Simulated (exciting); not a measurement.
HfOs:

```
CELL_PARAMETERS angstrom
3.23900 0.00000 0.00000
0.00000 3.23900 0.00000
0.00000 0.00000 3.23900
ATOMIC_POSITIONS crystal
Os 0.50882 0.49594 0.48731
Hf 0.97934 0.99458 0.99713
```

The cell isn't the ideal one: atoms moved at random, drawn with an rms of 0.1 Å.

```yaml
Program: exciting sodium
Task: relaxation of the atoms
Functional: PBEsol
Potentials_or_basis: all-electron LAPW+lo, shipped species files, valence relativity iora*
rgkmax: 9
k_mesh: 4 × 4 × 4
Occupations: fermi-dirac, width 0.136 eV
Spin: no spin polarisation
```

At the start: volume 16.99 Å³/atom.

Question: Where does the relaxation end?

Answer: Over 3 steps the energy falls by 21.5 meV/atom; space group Pm-3m (No. 221, to 0.05 Å).

The path:
```
step  energy change (eV)  largest force (eV/Å)
   1              0.0000                0.9050
   2             -0.0131                0.7331
   3             -0.0430                0.0234
```

Final structure:
```
Os Hf
1.0
     3.23900    0.00000    0.00000
     0.00000    3.23900    0.00000
     0.00000    0.00000    3.23900
Os Hf
1 1
Direct
  0.49445 0.49528 0.49204
  0.99371 0.99524 0.99240
```

Caveat: the k mesh is coarse (spacing up to 0.48 Å⁻¹), so the values aren't converged; the log's total energy holds no entropy term; the free energy is that total less TS from the occupations.

The PBEsol relaxation behind this (2 atoms in its input) took 8.8 min on one thread of Arm Neoverse V1. Command: `OMP_NUM_THREADS=1 exciting_smp`. The host was shared with other jobs, which can slow a run.
